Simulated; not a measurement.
## ZrPbO₃: symmetry broken, then relaxed

The calculation used DFT PBEsol, scalar-relativistic, plane waves, PAW. Settings: plane waves to 420 eV, k-mesh 6×6×6 (Γ-centred), Gaussian smearing 0.05 eV. Spin–orbit coupling is left out, which can shift energies with elements as heavy as these. No spin polarisation. Energies are free energies at this smearing, counted from the undisturbed cell; pressure is positive in compression.

Reference structure (relaxed at this level; it needn't be the usual structure):

```
Zr Pb O
1.0
     4.14129    0.00000    0.00000
     0.00000    4.14129    0.00000
     0.00000    0.00000    4.14129
Zr Pb O
1 1 3
Direct
  0.00000 0.00000 0.00000
  0.50000 0.50000 0.50000
  0.50000 0.00000 0.00000
  0.00000 0.00000 0.50000
  0.00000 0.50000 0.00000
```

The atoms are displaced (Å, in the unstrained cell):

```
atom ux uy uz
 Zr1  -0.011  -0.020   0.002
 Pb2  -0.001  -0.007   0.038
  O3  -0.003   0.023   0.002
  O4  -0.005   0.015  -0.020
  O5   0.020  -0.011  -0.021
```

The cell is strained by (0.0108, 0.0020, 0.0040, 0.0112, 0.0155, 0.0275) (xx, yy, zz, yz, xz, xy; engineering shear). The atoms are then relaxed in that fixed cell.

**Question.** How much of the energy do the atoms recover?

**Answer.** The disturbance cost 6.0 meV/atom, and -46.7 meV/atom remain in the strained cell. The final space group reads Cm (tolerance 0.05 Å).

Final structure:

```yaml
crystal:
  lattice:
    - [4.18602, 0.05684, 0.03201]
    - [0.05684, 4.14943, 0.02318]
    - [0.03201, 0.02318, 4.15770]
  atoms:
    - { symbol: Zr, position: [0.98686, 0.99043, 0.01155] }
    - { symbol: Pb, position: [0.43459, 0.43696, 0.55043] }
    - { symbol: O, position: [0.50709, 0.03179, 0.97107] }
    - { symbol: O, position: [0.03659, 0.03431, 0.49611] }
    - { symbol: O, position: [0.03488, 0.50650, 0.97084] }
```

The relaxation, step by step (energy from the first step):

```tsv
step	ΔE (meV/atom)	largest force component (eV/Å)	pressure (GPa)
1	0.0	0.268	n/a
2	-5.6	0.264	n/a
3	-13.0	0.607	n/a
4	-52.2	0.089	n/a
5	-52.7	0.020	n/a
6	-52.7	0.001	n/a
```

Frames along the relaxation (Å, eV/Å):

```xyz
5
Lattice="4.186 0.057 0.032 0.057 4.149 0.023 0.032 0.023 4.158" Properties=species:S:1:pos:R:3:forces:R:3 pbc="T T T" step=1
Zr   -0.011   -0.020    0.002    0.047    0.067   -0.068
Pb    2.137    2.107    2.144   -0.048   -0.127    0.067
O     2.090    0.052    0.018    0.029   -0.047   -0.137
O     0.011    0.026    2.059   -0.012   -0.031    0.268
O     0.048    2.064   -0.010   -0.017    0.139   -0.130
5
Lattice="4.186 0.057 0.032 0.057 4.149 0.023 0.032 0.023 4.158" Properties=species:S:1:pos:R:3:forces:R:3 pbc="T T T" step=2
Zr    0.004    0.018    0.006   -0.037   -0.190    0.099
Pb    2.094    2.006    2.178   -0.079   -0.133    0.178
O     2.106    0.059   -0.009   -0.100    0.264   -0.128
O     0.019    0.041    2.072    0.109    0.264   -0.030
O     0.051    2.106   -0.034    0.108   -0.206   -0.119
5
Lattice="4.186 0.057 0.032 0.057 4.149 0.023 0.032 0.023 4.158" Properties=species:S:1:pos:R:3:forces:R:3 pbc="T T T" step=3
Zr    0.024    0.059   -0.010   -0.275   -0.607    0.569
Pb    2.023    1.869    2.297   -0.016    0.093    0.070
O     2.127    0.082   -0.059   -0.226    0.484   -0.209
O     0.036    0.071    2.064    0.270    0.510   -0.217
O     0.064    2.149   -0.080    0.248   -0.481   -0.212
5
Lattice="4.186 0.057 0.032 0.057 4.149 0.023 0.032 0.023 4.158" Properties=species:S:1:pos:R:3:forces:R:3 pbc="T T T" step=4
Zr   -0.066   -0.046    0.050    0.078    0.050   -0.022
Pb    1.857    1.859    2.301   -0.042   -0.049    0.041
O     2.117    0.166   -0.105    0.089   -0.049    0.032
O     0.179    0.152    2.071   -0.052   -0.019   -0.076
O     0.188    2.098   -0.104   -0.074    0.068    0.025
5
Lattice="4.186 0.057 0.032 0.057 4.149 0.023 0.032 0.023 4.158" Properties=species:S:1:pos:R:3:forces:R:3 pbc="T T T" step=5
Zr   -0.053   -0.040    0.048   -0.020   -0.001   -0.005
Pb    1.861    1.849    2.313    0.012    0.005   -0.003
O     2.124    0.160   -0.102   -0.007    0.004   -0.004
O     0.170    0.157    2.064    0.007   -0.002    0.009
O     0.173    2.104   -0.110    0.007   -0.007    0.003
5
Lattice="4.186 0.057 0.032 0.057 4.149 0.023 0.032 0.023 4.158" Properties=species:S:1:pos:R:3:forces:R:3 pbc="T T T" step=6
Zr   -0.055   -0.040    0.047    0.001    0.000    0.000
Pb    1.862    1.851    2.313   -0.001    0.000    0.000
O     2.124    0.160   -0.103    0.000    0.000    0.000
O     0.171    0.156    2.065    0.000    0.000    0.000
O     0.174    2.103   -0.108    0.000    0.000    0.000
```

Symmetry holds off the tilts and polar distortions that many cubic perovskites undergo.

Wall times with 5 atoms in the input, where recorded: PBEsol single point (2 runs), 2.1 to 16 s each; PBEsol relaxation, 2 min. They ran on one thread of Arm Neoverse V2. Launch command: `dft run input.yaml --threads 1 --pin off --max-ram 2560MiB --backend cpu --events-out ev --progress --plain --runs-dir out`. The times give a sense of scale, and aren't a controlled comparison. The hosts were shared, and the program was a development build.
